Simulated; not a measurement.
The cell is the one relaxed in the Materials Project (mp-432), not relaxed further here; entries there can be hypothetical.

An input for NbRu and the output that it gave: DFT, r2SCAN, all-electron LAPW, scalar-relativistic.

Command: `dft run input.yaml --threads 1 --pin off --max-ram 2048MiB --backend cpu --events-out ev --progress --plain --runs-dir out` The run took 2.1 min on 1 thread of Arm Neoverse V1, with other jobs on the host, peak memory 1 GiB.

```yaml
crystal:
  lattice:
    - [3.05347284, 0.0, 0.0]
    - [0.0, 3.05347284, 0.0]
    - [0.0, 0.0, 3.42501765]
  atoms:
    - { symbol: Nb, position: [0.0, 0.0, 0.0] }
    - { symbol: Ru, position: [0.5, 0.5, 0.5] }
kpoints:
  mp_grid: { grid: [13, 13, 12] }
  band_path:
    path:
      - [0.0, 0.0, 0.0]
      - [0.0, 0.5, 0.0]
      - [0.5, 0.5, 0.0]
      - [0.0, 0.0, 0.0]
      - [0.0, 0.0, 0.5]
      - [0.0, 0.5, 0.5]
      - [0.5, 0.5, 0.5]
      - [0.0, 0.0, 0.5]
      - [0.0, 0.5, 0.0]
    npoints: 14
scf:
  occupations: { method: fermi_dirac, width: 0.03 }
hamiltonian:
  xc: r2scan
  pseudopotentials: { kind: all_electron, lapw: { basis_error: 0.00025 } }
output:
  forces: true
  stress: true
  eigenvalues: true
  populations: true
  dos: { projected: true, de: 0.2, e_range: [-14, 8] }
```

The log:

```
Nb: projections on atomic orbitals take those of the free atom 1s2 2s2 2p6 3s2 3p6 3d10 4s2 4p6 4d4 5s1, of charge +0.00 (hamiltonian.pseudopotentials.projection_atoms)
Ru: projections on atomic orbitals take those of the free atom 1s2 2s2 2p6 3s2 3p6 3d10 4s2 4p6 4d7 5s1, of charge +0.00 (hamiltonian.pseudopotentials.projection_atoms)
LAPW: plane waves up to 8.646 Å⁻¹, error target 2.5e-4 eV per atom; small_component_spin mean_spin; Nb in spheres of 1.352 Å, 31 of its electrons in bands, Dirac shells []; Ru in spheres of 1.404 Å, 26 of its electrons in bands, Dirac shells []
Engine: dft
Pseudopotentials: kind: all_electron
Pseudopotential: Nb, LAPW, valence charge 31, Koelling and Harmon's equation, gaussian nucleus
Pseudopotential: Ru, LAPW, valence charge 26, Koelling and Harmon's equation, gaussian nucleus
Functional definition: r2SCAN
  parameter k0 = 0.174
  parameter k1 = 0.065
  parameter a1 = 4.9479
  exchange = r2scan_x(k0 = k0, k1 = k1, a1 = a1)
  correlation = r2scan_c
Crystal: 2 atoms, lattice volume = 31.934 Å³
Basis set: ecut = 284.7889209740402 eV, 345 PW (Γ), exchange–correlation at level 3
Bands: 35, of which v1, the nominal top of the filled ones, is band 29 counted from 1 (28 counted from 0)
Symmetry: 16 space group operations
Space group: P4/mmm (ITA 123), of the structure as read, at distance tolerance 3.2e-5 Å
k-points: 196 of 2028
Non-local potential: Nb, projectors of the file, none
Non-local potential: Ru, projectors of the file, none
Initial density: superposition of atomic densities (chi_scale 0.1, normalization cell, long waves kept (reshape's long-wave potential 0.00 eV rms))
Initial wavefunctions: plane waves of lowest kinetic energy (no species holds an atomic orbital)
Functional: x = r2scan, c = r2scan; τ floored in thin density (d = 2e-4 eV/Å³)
iter 1 solved again at ethr=2.45e-3 eV; its pass at ethr=1.00e-1 eV (dr2=1.40e0 eV) is discarded
SCF iter   1: F=—  HF=-227275.856604 eV  |F-HF|=—  |Δ(HF+E_count)|=         —  Δρ=5.76e-2  dr2=1.40e0  dr2_τ=5.77e-1  ethr=2.45e-3  ⟨swp⟩=2.0  Hψ=42252  notcnv=0
preconditioner: auto → Kerker (q_TF=auto, 3.005 Å⁻¹)  [metal: Δε(μ)=0.010 eV  Ē_g=7.797 eV  σ=0.030 eV  W_gap=0.08  n_scr=18 (ndim 8)  ℏωp=23.7 eV  f_vac=0.000  D(μ)=1.67/eV (n_scr^D=18)]
SCF iter   2: F=—  HF=-227274.933386 eV  |F-HF|=—  |Δ(HF+E_count)|=   9.23e-1  Δρ=2.68e-2  dr2=3.11e-1  dr2_τ=3.79e-1  ethr=2.45e-3  ⟨swp⟩=2.0  Hψ=19608  notcnv=0
SCF iter   3: F=—  HF=-227274.962189 eV  |F-HF|=—  |Δ(HF+E_count)|=   2.88e-2  Δρ=1.86e-2  dr2=1.96e-1  dr2_τ=3.16e-2  ethr=5.46e-4  ⟨swp⟩=2.0  Hψ=21331  notcnv=0
SCF iter   4: F=—  HF=-227275.027470 eV  |F-HF|=—  |Δ(HF+E_count)|=         —  Δρ=1.55e-2  dr2=1.02e-1  dr2_τ=5.36e-1  ethr=3.44e-4  ⟨swp⟩=2.0  Hψ=18949  notcnv=0
the basis was enlarged: its passes take 9.7 MiB over the memory plan, 1 of 1 planned eigensolver slots
SCF iter   5: F=—  HF=-227274.983819 eV  |F-HF|=—  |Δ(HF+E_count)|=   4.37e-2  Δρ=6.13e-3  dr2=2.54e-2  dr2_τ=2.40e-2  ethr=1.78e-4  ⟨swp⟩=2.0  Hψ=20465  notcnv=0
iter 6 solved again at ethr=4.42e-6 eV; its pass at ethr=4.46e-5 eV (dr2=2.52e-3 eV) is discarded
SCF iter   6: F=—  HF=-227274.982419 eV  |F-HF|=—  |Δ(HF+E_count)|=   1.40e-3  Δρ=2.08e-3  dr2=2.52e-3  dr2_τ=2.25e-3  ethr=4.42e-6  ⟨swp⟩=2.0  Hψ=33904  notcnv=0
SCF iter   7: F=—  HF=-227274.982345 eV  |F-HF|=—  |Δ(HF+E_count)|=   7.36e-5  Δρ=5.18e-4  dr2=1.19e-4  dr2_τ=2.14e-5  ethr=4.42e-6  ⟨swp⟩=2.0  Hψ=20168  notcnv=0
SCF iter   8: F=—  HF=-227274.982353 eV  |F-HF|=—  |Δ(HF+E_count)|=   7.71e-6  Δρ=2.11e-4  dr2=2.77e-5  dr2_τ=9.07e-5  ethr=2.09e-7  ⟨swp⟩=2.0  Hψ=20168  notcnv=0
SCF iter   9: F=—  HF=-227274.982346 eV  |F-HF|=—  |Δ(HF+E_count)|=   6.43e-6  Δρ=3.97e-5  dr2=5.50e-7  dr2_τ=1.12e-6  ethr=4.85e-8  ⟨swp⟩=2.0  Hψ=20167  notcnv=0
SCF iter  10: F=—  HF=-227274.982346 eV  |F-HF|=—  |Δ(HF+E_count)|=   9.89e-8  Δρ=1.44e-5  dr2=7.39e-8  dr2_τ=3.97e-7  ethr=9.64e-10  ⟨swp⟩=2.1  Hψ=20198  notcnv=0
SCF iter  11: F=-227274.982346 eV  HF=-227274.982346 eV  |F-HF|=1.39e-8  |Δ(HF+E_count)|=   9.11e-9  Δρ=4.09e-6  dr2=1.07e-8  dr2_τ=1.10e-9  ethr=1.30e-10  ⟨swp⟩=2.0  Hψ=20167  notcnv=0
SCF 1 converged in 11 iterations: F = -227274.982346 eV  dr2 = 1.07e-8
NSCF: frozen V_eff on 113 k-points
SCF converged after 11 iterations
Free energy (F): -227274.982346 eV
Harris-Foulkes:  -227274.982346 eV  (|F-HF|=1.39e-8)
Internal energy: -227274.975881 eV  (E = F + TS)
E sigma→0 (E₀):  -227274.979114 eV
Entropy (-TS):   -0.006465 eV (-3.233 meV/atom)
Fermi energy:    22.656826 eV
--- Per-component energies (eV) ---
  E_band       = -7149.110296
  E_kinetic    = 235771.776103
  E_xc         = -6916.191962
  E_electrostatic = -456130.560022  (all electrons and nuclei)
  E_smearing   = -0.006465  (= −TS)
  E_closure    = 0.000000  (closes the sum)
  Σ components = -227274.982346   (vs F -227274.982346, Δ=0.00e0)
  Basis errors (estimates in eV, not in F): energy 9.4e-5 per atom: plane waves 8.0e-5 (3.8e-5 summed), levels above the bands 1.8e-149, relativity 2.9e-7, radial functions 1.3e-5, core shells 3.3e-7; eigenvalues (radial functions only) 9.2e-7; not estimated: angular momenta, meshes, grids; target (lapw.basis_error) 2.5e-4; muffin-tin radii Nb 1.352 Å, Ru 1.404 Å
--- Forces (eV/Å), atoms counted from 1 ---
  atom   1  Nb    -0.00000000     0.00000000     0.00000000
  atom   2  Ru     0.00000000     0.00000000     0.00000000
  max |Σ_I F_I| component: 6.90e-31 eV/Å
--- Stress (GPa, compression-positive) ---
       -2.608424       0.000000       0.000000
        0.000000      -2.608424       0.000000
        0.000000       0.000000      -3.747939
  P = ⅓ Tr σ = -2.9883 GPa (-29.883 kbar)
--- Band table (eV; the first three rows and the last of 196) ---
  k-point 0: bands = ["-421.6676", "-327.1743", "-327.1739", "-327.1739", "-249.9365", "-249.9300", "-249.9263", "-249.9263", "-249.9169", "-173.3843", "-173.3824", "-173.3814", "-173.3804", "-173.3804", "-52.3424", "-34.6262", "-21.5596", "-21.5011", "-21.5011", "-9.8515", "-9.6798", "-9.6798", "14.9172", "16.8531", "17.0892", "20.2871", "20.2871", "21.2247", "22.9982", "24.4110", "26.3940", "26.5217", "26.5217", "29.6115", "32.7748"]
  k-point 1: bands = ["-421.6676", "-327.1743", "-327.1739", "-327.1739", "-249.9365", "-249.9300", "-249.9263", "-249.9263", "-249.9169", "-173.3843", "-173.3824", "-173.3814", "-173.3804", "-173.3804", "-52.3422", "-34.6259", "-21.5614", "-21.5006", "-21.5006", "-9.8674", "-9.6804", "-9.6804", "15.0507", "16.9484", "17.1552", "20.3110", "20.3110", "21.2600", "22.8432", "24.3912", "26.2231", "26.2231", "26.3226", "29.2393", "33.2210"]
  k-point 2: bands = ["-421.6676", "-327.1743", "-327.1739", "-327.1739", "-249.9365", "-249.9300", "-249.9263", "-249.9263", "-249.9169", "-173.3843", "-173.3824", "-173.3814", "-173.3804", "-173.3804", "-52.3416", "-34.6249", "-21.5663", "-21.4990", "-21.4990", "-9.9107", "-9.6821", "-9.6821", "15.4385", "17.2167", "17.3511", "20.3845", "20.3845", "21.3611", "22.4144", "24.3096", "25.5239", "25.5239", "26.1248", "28.3227", "34.3593"]
  k-point 195: bands = ["-421.6676", "-327.1743", "-327.1739", "-327.1739", "-249.9365", "-249.9300", "-249.9263", "-249.9263", "-249.9169", "-173.3843", "-173.3824", "-173.3814", "-173.3804", "-173.3804", "-52.3137", "-34.5103", "-21.6460", "-21.6455", "-21.5672", "-10.1733", "-10.1720", "-9.9595", "18.8488", "19.1651", "19.3646", "19.6325", "20.0193", "20.0399", "22.4296", "23.2732", "25.8829", "26.8257", "30.8530", "32.4839", "33.0667"]
--- Löwdin populations: 2 sites ---
  site symbol       q [e]
     0     Nb     40.8304
     1     Ru     44.0090
  spilling = 0.001889 (of n_electrons = 85.000000)
```

Spin polarisation is left out, and whether a magnetic state lies lower isn't shown here.
